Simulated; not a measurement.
BaTiO3 with arsenic replacing Ti: Gradients around a point defect

Defect: arsenic replacing Ti, cell charge +1, 20 atoms; a supercell of BaTiO3 (cubic perovskite type, Pm-3m) built from a refined structure from the COD, with the ions relaxed around the defect (PBE).

Space group Im-3m (No. 229); a = 8.0120 Å.

| site | Wyckoff | site symmetry | x | y | z |
| --- | --- | --- | --- | --- | --- |
| Ba | 8c | .-3m | 0.2500 | 0.2500 | 0.2500 |
| As | 2a | m-3m | 0.0000 | 0.0000 | 0.0000 |
| Ti | 6b | 4/mm.m | 0.0000 | 0.0000 | 0.5000 |
| O9 | 12e | 4m.m | 0.2396 | 0.0000 | 0.0000 |
| O10 | 12d | -4m.2 | 0.2500 | 0.0000 | 0.5000 |

One atom of each set is listed; the run and its k-mesh use a cell of 20 atoms with edges of 6.94, 6.94, 6.94 Å.

All values are calculated (DFT, PBE, plane waves and PAW, scalar-relativistic, 420 eV cutoff, Γ-centred 3×3×3 k-points, Fermi–Dirac smearing 0.01 eV, cell charge +1), not measured.

V_zz is the principal component of the electric field gradient with the largest magnitude, η = (V_xx − V_yy)/V_zz and C_Q = eQV_zz/h.

Moments used: Q(75As) = 311.0 mb; Q(17O) = -25.58 mb; Q(137Ba) = 236.0 mb; Q(47Ti) = 302.0 mb.

The last gradient column comes from a run on the pure host: its own cell of 5 atoms at the same lattice, PBE, 8×8×8 k-points, ions relaxed with PBE. Small differences can come from the two k-meshes.

**Question.** What gradients do the nuclei at and around the defect feel?

**Answer.** The run is not spin-polarised.

```
site  atoms alike  distance (Å)  to the next image (Å)  V_zz (10²¹ V/m²)     η  C_Q (MHz)  V_zz (η) in the pure host
  As            1          0.00                   6.94              0.00     –          0                    Ti 0.00
  O9            6          1.92                   6.04             12.91  0.00      -7.99                2.60 (0.00)
  Ba            4          3.47                   3.47             -1.43  0.00      -8.18                       0.00
  Ti            3          4.01                   4.01              6.00  0.00       43.8                       0.00
 O10            6          4.48                   4.48              2.49  0.00      -1.54                2.60 (0.00)
```

Against the pure host, among the host's own atoms, the gradient tensor moves most on O9 at 1.92 Å, by 10.32 along its most changed direction (V_zz from 2.60 to 12.91); on O10, the farthest listed (4.48 Å), it moves by 0.10.

The impurity has 6 O at 1.92 Å.

The defect repeats with the cell of 20 atoms, so it feels its images. Ba, Ti and O10 lie about as near to a second image as to the first, so V_zz and η there (zeros too) aren't those beside a lone defect. The relaxation keeps the site symmetry m-3m of the start, so the impurity can't leave its site; a start off the site could end lower. This high-symmetry form of BaTiO3 is unstable when cold, to polar off-centring of Ti. The symmetry of the cell holds that distortion back, wholly or in part, and it would change the field gradients, the more the larger the distortion. A uniform background compensates the cell's charge. Without spin–orbit coupling (the program notes it for Ba) the gradients can shift by some per cent, and by up to a factor of two, as the program warns.

Timing: of two timed runs behind this (inputs of 5 to 20 atoms), the shorter took 13 s of wall time and the longer 30 s, on one thread of Arm Neoverse N1 or Intel Xeon Platinum 8488C (Sapphire Rapids). Launch command: `dft run input.yaml --threads 1 --pin off --max-ram 3072MiB --backend cpu --events-out ev --progress --plain --runs-dir out`. The machines were shared, and the program was a development build.
